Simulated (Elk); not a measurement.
# MoS2 in Elk: band structure with LDA

Aim: the band structure of MoS2 with LDA.

Program: Elk 11.2.3 (patched build). These are calculated values, not measurements. Logs are shortened: lines on timing, memory, paths and dates and some standing lists are left out, and cuts for length are marked.

### 1 The cell of the first run

The cell holds a slab with vacuum, 6 atoms: a = 3.171 Å, b = 3.171 Å, c = 24.172 Å, α = 90.00°, β = 90.00°, γ = 120.00°.

### 2 Band structure, LDA (the (0 0 1) slab of MoS2, cut from the database cell, not relaxed)

Input file elk.in:

```
tasks
  0
  21

xctype
  3

rgkmax
  8.0

gmaxvr
  14.0

lmaxapw
  9

lmaxo
  8

nrmtscf
  1.5

nempty
  8

epspot
  1e-06

epsengy
  1e-05

maxscl
  120

stype
  3

swidth
  0.001837466

tforce
  .true.

plot1d
  8 80
  0.0 0.0 0.0
  0.5 0.0 0.0
  0.3333333333 0.3333333333 0.0
  0.0 0.0 0.0
  0.0 0.0 0.5
  0.5 0.0 0.5
  0.3333333333 0.3333333333 0.5
  0.0 0.0 0.5

sppath
  './'

avec
  5.99232435996 0.00000000000 0.00000000000
  -2.99616217992 5.18950512341 0.00000000000
  0.00000000000 0.00000000000 45.67940474752

atoms
  2
  'S.in'
  4
  0.0000000000 0.0000000000 0.3102699348   0.000 0.000 0.000
  0.3333333333 0.6666666667 0.4367566449   0.000 0.000 0.000
  0.6666666667 0.3333333333 0.5632433551   0.000 0.000 0.000
  0.0000000000 0.0000000000 0.6897300652   0.000 0.000 0.000
  'Mo.in'
  2
  0.6666666667 0.3333333333 0.3735132899   0.000 0.000 0.000
  0.3333333333 0.6666666667 0.6264867101   0.000 0.000 0.000

ngridk
  10 10 1
```

Input file S.in:

```
 'S'                                        : spsymb
 'sulphur'                                  : spname
  -16.0000                                  : spzn
   58450.91931                              : spmass
  0.500000E-06    1.9700    35.5775    400    : rminsp, rmt, rmaxsp, nrmt
   7                                        : nstsp
   1   0   1   2.00000  T                   : nsp, lsp, ksp, occsp, spcore
   2   0   1   2.00000  T
   2   1   1   2.00000  T
   2   1   2   4.00000  T
   3   0   1   2.00000  F
   3   1   1   2.00000  F
   3   1   2   2.00000  F
   1                                        : apword
    0.1500   0  F                           : apwe0, apwdm, apwve
   0                                        : nlx
  4    : nlorb
   0   2                                    : lorbl, lorbord
    0.1500   0  F                           : lorbe0, lorbdm, lorbve
    0.1500   1  F
   1   2                                    : lorbl, lorbord
    0.1500   0  F                           : lorbe0, lorbdm, lorbve
    0.1500   1  F
   0   2                                    : lorbl, lorbord
    0.1500   0  F                           : lorbe0, lorbdm, lorbve
   -0.6346   0  T
   2   2
    0.3000   0  F
    0.3000   1  F
```

Input file Mo.in:

```
 'Mo'                                       : spsymb
 'molybdenum'                               : spname
  -42.0000                                  : spzn
   174887.9214                              : spmass
  0.308607E-06    2.3300    48.6428    600    : rminsp, rmt, rmaxsp, nrmt
  15                                        : nstsp
   1   0   1   2.00000  T                   : nsp, lsp, ksp, occsp, spcore
   2   0   1   2.00000  T
   2   1   1   2.00000  T
   2   1   2   4.00000  T
   3   0   1   2.00000  T
   3   1   1   2.00000  T
   3   1   2   4.00000  T
   3   2   2   4.00000  T
   3   2   3   6.00000  T
   4   0   1   2.00000  F
   4   1   1   2.00000  F
   4   1   2   4.00000  F
   4   2   2   3.00000  F
   4   2   3   2.00000  F
   5   0   1   1.00000  F
   1                                        : apword
    0.1500   0  F                           : apwe0, apwdm, apwve
   0                                        : nlx
   6                                        : nlorb
   0   2                                    : lorbl, lorbord
    0.1500   0  F                           : lorbe0, lorbdm, lorbve
    0.1500   1  F
   1   2                                    : lorbl, lorbord
    0.1500   0  F                           : lorbe0, lorbdm, lorbve
    0.1500   1  F
   2   2                                    : lorbl, lorbord
    0.1500   0  F                           : lorbe0, lorbdm, lorbve
    0.1500   1  F
   0   2                                    : lorbl, lorbord
    0.1500   0  F                           : lorbe0, lorbdm, lorbve
   -2.3643   0  T
   1   2                                    : lorbl, lorbord
    0.1500   0  F                           : lorbe0, lorbdm, lorbve
   -1.3863   0  T
   2   2                                    : lorbl, lorbord
    0.1500   0  F                           : lorbe0, lorbdm, lorbve
   -0.1404   0  T
```

Potentials or basis: APW+lo.

Run with:

```
$ OMP_NUM_THREADS=8 elk
```

INFO.OUT:

```text
┌─────────────────────────┐
│ Elk code version 11.2.3 │
└─────────────────────────┘

All units are atomic (Hartree, Bohr, etc.)

┌─────────────────────────────────────────────────┐
│ Ground-state run starting from atomic densities │
└─────────────────────────────────────────────────┘

Lattice vectors :
   5.992324360       0.000000000       0.000000000
  -2.996162180       5.189505123       0.000000000
   0.000000000       0.000000000       45.67940475

Reciprocal lattice vectors :
   1.048538919      0.6053742272      -0.000000000
   0.000000000       1.210748454       0.000000000
   0.000000000      -0.000000000      0.1375496319

Unit cell volume      :    1420.501492
Brillouin zone volume :   0.1746215789

Muffin-tin inner radius fraction :   0.1000000000E-01

Nuclei treated as point charges

Species : 1 (S)
 parameters loaded from : S.in
 name : sulphur
 nuclear charge    :   -16.00000000
 electronic charge :    16.00000000
 atomic mass :    58450.91931
 muffin-tin radius :    1.970000000
 number of radial points in muffin-tin :    597
 inner part over the whole radius :   0.9749331976E-02
 number on inner part of muffin-tin    :    420
 approximate nuclear radius :   0.6195814986E-04
 number of mesh points to nuclear radius :    201
 atomic positions (lattice), magnetic fields (Cartesian) :
  1 :   0.50000000  0.00000000  0.31026993    0.00000000  0.00000000  0.00000000
  2 :  -0.16666667 -0.33333333  0.43675664    0.00000000  0.00000000  0.00000000
  3 :   0.16666667  0.33333333 -0.43675664    0.00000000  0.00000000  0.00000000
  4 :   0.50000000  0.00000000 -0.31026993    0.00000000  0.00000000  0.00000000

Species : 2 (Mo)
 parameters loaded from : Mo.in
 name : molybdenum
 nuclear charge    :   -42.00000000
 electronic charge :    42.00000000
 atomic mass :    174887.9214
 muffin-tin radius :    2.330000000
 number of radial points in muffin-tin :    897
 inner part over the whole radius :   0.9827259222E-02
 number on inner part of muffin-tin    :    642
 approximate nuclear radius :   0.8334154960E-04
 number of mesh points to nuclear radius :    332
 atomic positions (lattice), magnetic fields (Cartesian) :
  1 :   0.16666667  0.33333333  0.37351329    0.00000000  0.00000000  0.00000000
  2 :  -0.16666667 -0.33333333 -0.37351329    0.00000000  0.00000000  0.00000000

Total number of atoms per unit cell :    6
Total muffin-tin volume :    234.0702920
 ratio of muffin-tin to unit cell volume :   0.1647800395

Spin treatment :
 spin-unpolarised

Number of Bravais lattice symmetries :   24
Number of crystal symmetries         :   12
Crystal has inversion symmetry
Real symmetric eigensolver will be used

k-point grid :     10    10     1
k-point offset :    0.000000000       0.000000000       0.000000000
k-point set is reduced with full crystal symmetry group
Total number of k-points :       14

Muffin-tin radius times maximum |G+k| :    8.000000000
 using average radius
Maximum |G+k| for APW functions       :    3.827751196
Maximum (1/2)|G+k|²                   :    7.325839610
Maximum |G| for potential and density :    14.00000000
Constant for pseudocharge density :    8
 order of it for each species :   15  15
 order of it for pair densities of each species (exact exchange by exxq0 0: 17) :   11  15
Radial integration step length :    1

G-vector grid sizes :     27    27   210
Number of G-vectors :    66005

Maximum angular momentum used for
 APW functions            :    9
 outer part of muffin-tin :    8
 inner part of muffin-tin :    2

Total nuclear charge    :   -148.0000000
[... 42 lines left out ...]
 Coulomb                     :     -19321.455340870
 Coulomb potential           :     -15294.080238236
 nuclear-nuclear             :      3840.3601322179
 electron-nuclear            :     -31040.152644472
 Madelung                    :     -11674.415221752
 xc potential                :     -424.69733187922
 exchange                    :     -323.84993829522
 correlation                 :     -12.806623838590
 electron entropic           :    -0.55641041931439E-03
 total energy                :     -9683.4897299416
[... 12 lines left out ...]
 interstitial                :    13.37024376
 muffin-tins (core leakage)
  species : 1 (S)
   atom 1                    :    14.12879915     (  0.3342710993E-03)
   atom 2                    :    14.14701230     (  0.3343842292E-03)
   atom 3                    :    14.14701230     (  0.3343842292E-03)
   atom 4                    :    14.12879915     (  0.3342710993E-03)
  species : 2 (Mo)
   atom 1                    :    39.03906667     (  0.1776313482E-05)
   atom 2                    :    39.03906667     (  0.1776313482E-05)
 total in muffin-tins        :    134.6297562
 total calculated charge     :    147.9986355
 total charge                :    148.0000000
 error                       :   0.1364505339E-02

┌─────────────────┐
│ Loop number : 2 │
└─────────────────┘

Energies :
 Fermi                       :    -0.17050618290536E-01
 sum of occupied eigenvalues :     -5744.3345843538
 electron kinetic            :      9974.6191695426
 core electron kinetic       :      9733.4513852252
 Coulomb                     :     -19321.748062686
 Coulomb potential           :     -15293.051307027
 nuclear-nuclear             :      3840.3601322179
 electron-nuclear            :     -31041.773690202
 Madelung                    :     -11675.222409172
 xc potential                :     -425.90244686943
 exchange                    :     -323.86603858019
 correlation                 :     -12.807103365857
 electron entropic           :    -0.55475336979982E-03
 total energy                :     -9683.8025898424
[... 12 lines left out ...]
 interstitial                :    13.36061280
 muffin-tins (core leakage)
  species : 1 (S)
   atom 1                    :    14.11795832     (  0.3344242669E-03)
   atom 2                    :    14.13361776     (  0.3345471516E-03)
   atom 3                    :    14.13361776     (  0.3345471516E-03)
   atom 4                    :    14.11795832     (  0.3344242669E-03)
  species : 2 (Mo)
   atom 1                    :    39.06811751     (  0.1768909090E-05)
   atom 2                    :    39.06811751     (  0.1768909090E-05)
 total in muffin-tins        :    134.6393872
 total calculated charge     :    147.9986337
 total charge                :    148.0000000
 error                       :   0.1366349204E-02

RMS change in Kohn-Sham potential (target) :   0.2111563992     (  0.1000000000E-05)
Absolute change in total energy (target)   :   0.3128599008     (  0.1000000000E-04)

[... 15 loops left out; their totals and residuals stand in TOTENERGY.OUT and RMSDVS.OUT ...]

┌──────────────────┐
│ Loop number : 18 │
└──────────────────┘

Energies :
 Fermi                       :     0.58944296871615E-01
 sum of occupied eigenvalues :     -5737.1448148109
 electron kinetic            :      9983.3799189164
 core electron kinetic       :      9734.0971096023
 Coulomb                     :     -19329.275656486
 Coulomb potential           :     -15274.004865581
 nuclear-nuclear             :      3840.3601322179
 electron-nuclear            :     -31076.091286978
 Madelung                    :     -11692.273223695
 xc potential                :     -446.51986814645
 exchange                    :     -324.31938346386
 correlation                 :     -12.819155816569
 electron entropic           :    -0.41503139708304E-03
 total energy                :     -9683.0346918811
[... 12 lines left out ...]
 interstitial                :    13.13192961
 muffin-tins (core leakage)
  species : 1 (S)
   atom 1                    :    13.83387368     (  0.3294231032E-03)
   atom 2                    :    13.83076099     (  0.3292275878E-03)
   atom 3                    :    13.83076099     (  0.3292275878E-03)
   atom 4                    :    13.83387368     (  0.3294231032E-03)
  species : 2 (Mo)
   atom 1                    :    39.76940053     (  0.1586172974E-05)
   atom 2                    :    39.76940053     (  0.1586172974E-05)
 total in muffin-tins        :    134.8680704
 total calculated charge     :    147.9986330
 total charge                :    148.0000000
 error                       :   0.1367034007E-02

RMS change in Kohn-Sham potential (target) :   0.1723127171E-07 (  0.1000000000E-05)
Absolute change in total energy (target)   :   0.4593406629E-05 (  0.1000000000E-04)

Convergence targets achieved

┌──────────────────┐
│ Loop number : 19 │
└──────────────────┘

Energies :
 Fermi                       :     0.58944308749482E-01
 sum of occupied eigenvalues :     -5737.1448136680
 electron kinetic            :      9983.3799194944
 core electron kinetic       :      9734.0971096320
 Coulomb                     :     -19329.275656167
 Coulomb potential           :     -15274.004864806
 nuclear-nuclear             :      3840.3601322179
 electron-nuclear            :     -31076.091287178
 Madelung                    :     -11692.273223764
 xc potential                :     -446.51986835616
 exchange                    :     -324.31938344109
 correlation                 :     -12.819155815875
 electron entropic           :    -0.41503138852310E-03
 total energy                :     -9683.0346909606
[... 12 lines left out ...]
 interstitial                :    13.13192966
 muffin-tins (core leakage)
  species : 1 (S)
   atom 1                    :    13.83387368     (  0.3294230993E-03)
   atom 2                    :    13.83076101     (  0.3292275838E-03)
   atom 3                    :    13.83076101     (  0.3292275838E-03)
   atom 4                    :    13.83387368     (  0.3294230993E-03)
  species : 2 (Mo)
   atom 1                    :    39.76940048     (  0.1586170416E-05)
   atom 2                    :    39.76940048     (  0.1586170416E-05)
 total in muffin-tins        :    134.8680703
 total calculated charge     :    147.9986330
 total charge                :    148.0000000
 error                       :   0.1367033986E-02

┌──────────────────────────────┐
│ Self-consistent loop stopped │
└──────────────────────────────┘

Warning : core states of species 1 leak from the muffin-tin :   0.3294230993E-03

Wrote STATE.OUT

Forces :
 species :    1 (S)
  atom :    1
   Hellmann-Feynman          :    -0.00000000    0.00000000   -0.53514427
   IBS                       :     0.00000000   -0.00000000    0.52401748
   total force               :    -0.00000000   -0.00000000   -0.01112680
   total magnitude           :     0.01112680
  atom :    2
   Hellmann-Feynman          :    -0.00000000    0.00000000    0.51841649
   IBS                       :     0.00000000   -0.00000000   -0.50536508
   total force               :     0.00000000   -0.00000000    0.01305141
   total magnitude           :     0.01305141
  atom :    3
   Hellmann-Feynman          :     0.00000000   -0.00000000   -0.51841649
   IBS                       :    -0.00000000    0.00000000    0.50536508
   total force               :    -0.00000000    0.00000000   -0.01305141
   total magnitude           :     0.01305141
  atom :    4
   Hellmann-Feynman          :     0.00000000   -0.00000000    0.53514427
   IBS                       :    -0.00000000    0.00000000   -0.52401748
   total force               :     0.00000000    0.00000000    0.01112680
   total magnitude           :     0.01112680
 species :    2 (Mo)
  atom :    1
   Hellmann-Feynman          :     0.00000000    0.00000000    0.01231592
   IBS                       :    -0.00000000   -0.00000000   -0.01186584
   total force               :     0.00000000   -0.00000000    0.00045007
   total magnitude           :     0.00045007
  atom :    2
   Hellmann-Feynman          :    -0.00000000    0.00000000   -0.01231592
   IBS                       :     0.00000000   -0.00000000    0.01186584
   total force               :     0.00000000   -0.00000000   -0.00045007
   total magnitude           :     0.00045007
```

It took 98 s on 8 threads of Arm Neoverse V1, shared host; peak memory 1.3 GiB.

Results:

* Free energy: -263488.7970 eV
* Largest force: 0.671 eV/Å
* Band gap along the path: none (metal or under the smearing width)
* Density of states at the Fermi level: 1.29 states/eV per cell

Forces on the atoms (eV/Å):
```
S    0.000  0.000 -0.572
Mo   0.000  0.000  0.023
S    0.000  0.000  0.671
S    0.000  0.000 -0.671
Mo   0.000  0.000 -0.023
S    0.000  0.000  0.572
```

Levels at the corners of the path, in eV from the Fermi level:
```csv
point,band 22,band 23,band 24,band 25,band 26,band 27,band 28,band 29,band 30,band 31
Γ,-1.07,-1.06,-1.06,-1.00,-0.32,-0.32,-0.32,-0.26,-0.26,3.41
M,-2.85,-2.16,-2.01,-1.76,-1.65,1.00,1.01,1.76,1.87,3.51
K,-3.93,-3.59,-3.59,0.39,0.55,0.55,0.66,0.66,0.69,3.02
Γ,-1.07,-1.06,-1.06,-1.00,-0.32,-0.32,-0.32,-0.26,-0.26,3.41
A,-1.07,-1.06,-1.06,-1.00,-0.32,-0.32,-0.32,-0.26,-0.26,3.41
L,-2.85,-2.16,-2.01,-1.76,-1.65,1.00,1.01,1.76,1.87,3.51
H,-3.93,-3.59,-3.59,0.39,0.55,0.55,0.66,0.66,0.69,3.02
A,-1.07,-1.06,-1.06,-1.00,-0.32,-0.32,-0.32,-0.26,-0.26,3.41
```

Caveat: with lmaxo under 10 this program's forces and energies of distorted or low-symmetry cells aren't converged; the cell's inner coordinates are idealised or old, which leaves forces on the atoms; some core charge leaks from the spheres.
